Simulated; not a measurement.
**AlH3O3: 17O NMR of the central transition**

Cell: a Materials Project structure (computed, not necessarily an observed phase).

```cif
data_AlH3O3
_symmetry_space_group_name_H-M 'P2_12_12_1'
_symmetry_Int_Tables_number 19
_cell_length_a 5.0780
_cell_length_b 5.1357
_cell_length_c 7.2506
_cell_angle_alpha 90.000
_cell_angle_beta 90.000
_cell_angle_gamma 90.000
loop_
_atom_site_label
_atom_site_type_symbol
_atom_site_symmetry_multiplicity
_atom_site_Wyckoff_symbol
_atom_site_fract_x
_atom_site_fract_y
_atom_site_fract_z
Al Al 4 a 0.2478 0.0000 0.4997
H5 H 4 a 0.0296 0.2049 0.7530
H6 H 4 a 0.0819 0.3328 0.2951
H7 H 4 a 0.2161 0.4610 0.0207
O17 O 4 a 0.0739 0.3200 0.4330
O18 O 4 a 0.0876 0.3237 0.0604
O19 O 4 a 0.1293 0.0380 0.7501
```

One atom of each set is listed.

All values are calculated (DFT, PBE, plane waves and PAW, scalar-relativistic, 420 eV cutoff, Γ-centred 5×5×4 k-points, Fermi–Dirac smearing 0.02 eV), not measured.

17O has I = 5/2 and Q = -25.58 mb (Pyykkö 2018); at 14.1 T its Larmor frequency is ν₀ = 81.4 MHz. Only the quadrupole interaction is simulated: positions count from each site's isotropic chemical shift, and shift anisotropy, dipolar and J coupling are left out.

(1) Give C_Q, η, the quadrupolar product P_Q = |C_Q|(1 + η²/3)^½, the second-order isotropic shift and the breadth of the pattern (static powder) for each O site.

Results:

(1) 

```csv
site,first shell,C_Q (MHz),η,P_Q (MHz),δ_QIS (ppm),breadth (kHz)
O17,"1 H at 1.00 Å, 2 Al at 1.93–1.96 Å; also 1 H at 1.68 Å",-5.27,0.89,5.92,-31.8,19.3
O18,"1 H at 1.00 Å, 2 Al at 1.91–1.98 Å; also 1 H at 1.70 Å",-4.90,0.84,5.45,-26.9,16.3
O19,"1 H at 1.00 Å, 2 Al at 1.92 Å; also 1 H at 1.89 Å",-6.36,0.84,7.08,-45.3,27.5
```

δ_QIS = −(ν_Q²/30ν₀²)[I(I+1) − 3/4](1 + η²/3) × 10⁶ ppm with ν_Q = 3|C_Q|/[2I(2I−1)]; it falls as 1/B₀² in ppm, and the breadth as 1/B₀ in kHz.

The largest force is 0.4 eV/Å, so the atoms aren't at the calculated equilibrium and relaxing them would move these values.

The run behind this (28 atoms in its input) needed 34 s of wall time on one thread of Intel Xeon Platinum 8488C (Sapphire Rapids). Launch command: `dft run input.yaml --threads 1 --pin off --max-ram 2560MiB --backend cpu --events-out ev --progress --plain --runs-dir out`. The host was shared with other jobs. The program was a development build.
